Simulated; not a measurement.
(010) slab cut from the bulk of AlCl3, C2/m (No. 12); the slab's formula is AlCl3:

```
CELL_PARAMETERS angstrom
5.93383 0.00000 0.00000
1.90999 6.25490 0.00000
0.00000 0.00000 28.70120
ATOMIC_POSITIONS crystal
Cl 0.29111 0.21260 0.26131
Cl 0.70889 0.78740 0.26131
Al 0.50000 0.00000 0.32097
Cl 0.24793 0.78774 0.32562
Cl 0.75207 0.21226 0.32562
Cl 0.25207 0.21226 0.37602
Cl 0.74793 0.78774 0.37602
Al 0.00000 0.00000 0.38067
Cl 0.79111 0.21260 0.44032
Cl 0.20889 0.78740 0.44032
Al 0.00000 0.00000 0.49998
Cl 0.74793 0.78774 0.50463
Cl 0.25207 0.21226 0.50463
Cl 0.75207 0.21226 0.55503
Cl 0.24793 0.78774 0.55503
Al 0.50000 0.00000 0.55968
Cl 0.29111 0.21260 0.61933
Cl 0.70889 0.78740 0.61933
Al 0.50000 0.00000 0.67899
Cl 0.24793 0.78774 0.68364
Cl 0.75207 0.21226 0.68364
Cl 0.25207 0.21226 0.73404
Cl 0.74793 0.78774 0.73404
Al 0.00000 0.00000 0.73869
```

Method: DFT PBEsol, scalar-relativistic, plane waves, PAW. Cutoff 420 eV; k points 5×5×1 on the computed 24-atom cell (Γ-centred); Gaussian smearing, width 0.05 eV; no spin polarisation. A dipole correction removes the field between periodic images along c.

**Question.** What forces act on the atoms?

**Answer.**
```
atom Fx (eV/Å) Fy (eV/Å) Fz (eV/Å)
 Cl1      0.353     -0.617      0.359
 Cl2     -0.353      0.617      0.359
 Al3      0.000      0.000     -1.188
 Cl4     -0.130      0.026      0.229
 Cl5      0.130     -0.026      0.229
 Cl6     -0.087      0.071      0.272
 Cl7      0.087     -0.071      0.272
 Al8      0.000      0.000     -0.884
 Cl9     -0.006      0.004      0.382
Cl10      0.006     -0.004      0.382
Al11      0.000      0.000     -0.835
Cl12     -0.091      0.036      0.219
Cl13      0.091     -0.036      0.219
Cl14     -0.087      0.049      0.235
Cl15      0.087     -0.049      0.235
Al16      0.000      0.000     -0.829
Cl17     -0.011      0.006      0.377
Cl18      0.011     -0.006      0.377
Al19      0.000      0.000     -0.794
Cl20     -0.014     -0.083      0.326
Cl21      0.014      0.083      0.326
Cl22      0.197      0.266      0.391
Cl23     -0.197     -0.266      0.391
Al24      0.000      0.000     -1.052
```

Cations and anions are pushed opposite ways through the whole slab: the two faces differ, the slab is polar, and its inner field acts on the ions beside the surface's own forces.

Cost: 1 run of about 6.4 core-minutes, on Arm Neoverse V2 (shared hosts).